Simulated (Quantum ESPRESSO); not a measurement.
HgSe:

```xyz
2
Lattice="0.0000 2.9046 2.9046 2.9046 0.0000 2.9046 2.9046 2.9046 0.0000" Properties=species:S:1:pos:R:3 pbc="T T T"
Hg    0.0000    0.0000    0.0000
Se    2.9046    2.9046    2.9046
```

Measurements of this composition are mostly on another form, of space group No. 216.

```yaml
Program: Quantum ESPRESSO 7.5
Task: single point
Functional: PBE
Potentials_or_basis: SSSP 1.3 efficiency PBE
Cutoff: 816 eV
Density_cutoff: 5987 eV
k_mesh: 8 × 8 × 8
Occupations: fermi-dirac, width 0.05 eV
Spin: no spin polarisation
```

On this cell: pressure -0.6 GPa; largest force zero by symmetry; band gap on the k mesh none (metal or under the smearing width).

The same run follows on a disturbed copy (atoms moved at random, drawn with an rms of 0.05 Å):

```
Hg Se
1.0
     0.00000    2.90461    2.90461
     2.90461    0.00000    2.90461
     2.90461    2.90461    0.00000
Hg Se
1 1
Direct
  0.98724 0.00593 0.01160
  0.49772 0.49541 0.51240
```

**Question.** What changes?

**Answer.** The energy (extrapolated to zero smearing) moves by +0.6 meV/atom; pressure -0.6 GPa; largest force 0.060 eV/Å; band gap on the k mesh none (metal or under the smearing width).

Forces on the atoms (eV/Å):
```
Hg  -0.039  0.045  0.000
Se   0.039 -0.045  0.000
```

Cost: of two timed runs behind this (PBE single point; inputs of 2 atoms), the shorter needed 59 s of wall time and the longer 7 min, on one thread of Intel Xeon Platinum 8259CL (Skylake/Cascade Lake). Launch command: `OMP_NUM_THREADS=1 pw.x -in pw.in > pw.out`. The hosts were shared, so the times are rough.
